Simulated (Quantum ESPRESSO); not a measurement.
Nd in Quantum ESPRESSO: the effect of pseudo set

The system is Nd.

```
Nd
1.0
    -2.07547    2.07547    2.07547
     2.07547   -2.07547    2.07547
     2.07547    2.07547   -2.07547
Nd
1
Direct
  0.00000 0.00000 0.00000
```

This isn't the form of Nd at room conditions, which is double hcp.

Alike in all runs:

```yaml
Program: Quantum ESPRESSO 7.5
Task: band structure
Functional: PBE
k_mesh: 9 × 9 × 9
Occupations: fermi-dirac, width 0.05 eV
Spin: collinear spin, ferromagnetic start
Starting_moments: "[3.0] μB"
```

Task: One run gave: moment 0.28 μB. Which pseudo set did it use?
A. SSSP 1.3 efficiency PBE
B. PseudoDojo 0.4 SR PBE 3plus
C. JTH 2.0 PBE

Result: B.

| pseudo set | cutoff | moment (μB) |
| --- | --- | --- |
| JTH 2.0 PBE | 680 eV | 4.08 |
| PseudoDojo 0.4 SR PBE 3plus | 1225 eV | 0.28 |
| SSSP 1.3 efficiency PBE | 748 eV | 4.09 |

Caveats: the magnetic or orbital state may not be the lowest.

The runs don't all hold the same shells in valence.

Timing: 3 timed runs behind this (PBE band structure) took 2.7 to 4.7 min of wall time each, on one thread of Arm Neoverse V1. The hosts were shared with other jobs, which can slow a run.
